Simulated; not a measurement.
Space group Cmmm (No. 65). a = 2.922 Å, b = 11.049 Å, c = 2.932 Å, α = 90.00°, β = 90.00°, γ = 90.00°
```csv
atom,site,symmetry,x,y,z
Al,2a,mmm,0.0000,0.0000,0.0000
Cr,4j,m2m,0.5000,0.8519,0.5000
B,4i,m2m,0.5000,0.7057,0.0000
```

Equation of state of this AlCr₂B₂ structure (not necessarily the ground state), with shape and atoms relaxed at each volume where symmetry leaves them free. It has no gap at any of these volumes. All numbers below come from DFT PBE, scalar-relativistic, plane waves, PAW.

Plane waves to 420 eV, a k mesh through Γ of 12×12×12 on the computed 5-atom cell and Gaussian smearing (0.10 eV); no spin polarisation.

| V (Å³/atom) | E − E(largest V) (meV/atom) | P (GPa) |
| --- | --- | --- |
| 8.332 | 64.15 | 38.09 |
| 8.616 | 7.45 | 26.22 |
| 8.900 | -29.77 | 16.08 |
| 9.184 | -50.35 | 7.41 |
| 9.468 | -56.73 | 0.02 |
| 9.753 | -50.97 | -6.29 |
| 10.037 | -34.88 | -11.65 |
| 10.415 | 0.00 | -17.55 |

Question: Fit a third-order Birch–Murnaghan equation to E(V).

Answer: V0 = 9.47 Å³/atom, B0 = 227 GPa, B0' = 4.3.

Cost: 8 runs of about 8.7 core-minutes in all, on Intel Xeon 6975P-C (Granite Rapids) (shared hosts).